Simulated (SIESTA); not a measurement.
## SnS under changes of volume

One of the cells (24.863 Å³/atom); the others are scaled copies at fixed shape and fractional positions:

```xyz
4
Lattice="2.0740 -5.7400 0.0000 2.0740 5.7400 0.0000 0.0000 0.0000 4.1770" Properties=species:S:1:pos:R:3 pbc="T T T"
Sn    2.0740    4.3624    3.1327
Sn    2.0740   -4.3624    1.0442
S     2.0740    1.7335    3.1327
S     2.0740   -1.7335    1.0442
```

Measurements of this composition are mostly on another form, of space group No. 62.

```yaml
Program: SIESTA 5.4.2
Functional: LDA
Potentials_or_basis: PseudoDojo 0.4 standard (LDA files)
Basis: DZP (energy shift 0.003 Ry; two zetas on semicore shells)
Grid_cutoff: 500 Ry
Energy_shift: 0.003 Ry
k_mesh: 7 × 7 × 7
Occupations: fermi-dirac, width 0.05 eV
Spin: no spin polarisation
```

```csv
volume (Å³/atom),energy over the lowest point (meV/atom),pressure (GPa),gap on the mesh (eV),largest force (eV/Å)
23.371,0.00,-1.4,0.56,0.270
23.869,6.24,-2.6,0.64,0.175
24.366,16.16,-3.7,0.71,0.261
24.863,29.37,-4.7,0.78,0.371
25.360,45.51,-5.6,0.84,0.473
25.858,64.26,-6.4,0.90,0.569
26.355,?,?,?,?
```

**Question.** What does the run at 26.355 Å³/atom give?

**Answer.** Energy over the lowest point 85.34 meV/atom; pressure -7.1 GPa; gap on the mesh 0.95 eV; largest force 0.659 eV/Å.

Worked out: A Birch-Murnaghan fit of order 3 (a polynomial in V^(-2/3)) to the other rows has its minimum at 22.90 Å³/atom, just outside them, with B0 = V·E''(V) = 69 GPa and B' = 4.5 at fixed shape and positions, which overstates the stiffness. It gives 85.28 meV/atom at 26.355 Å³/atom, against the run's 85.34, and -dE/dV = -7.1 GPa, against -7.1. A straight line through the other rows of the gap, of slope 3.35 eV per unit of ln V, extrapolates to 0.97 eV, against the run's 0.95.

Energies are extrapolated to zero smearing.

Caveats: spin-orbit coupling is left out, which moves the levels of the heavy elements; an odd mesh through Γ misses points on the zone boundary, where band edges often lie; the cell was measured hot, at 905 K; the basis of atomic orbitals isn't converged, which shifts pressures, moduli and gaps.

Run times: 7 timed runs behind this (LDA single point; inputs of 4 atoms) took 1.7 to 1.9 min of wall time each (median 1.8 min), on one thread of Arm Neoverse V1. Launch command of the longest: `siesta SnS.fdf > SnS.out 2>&1`. The hosts were shared, so the times are rough.
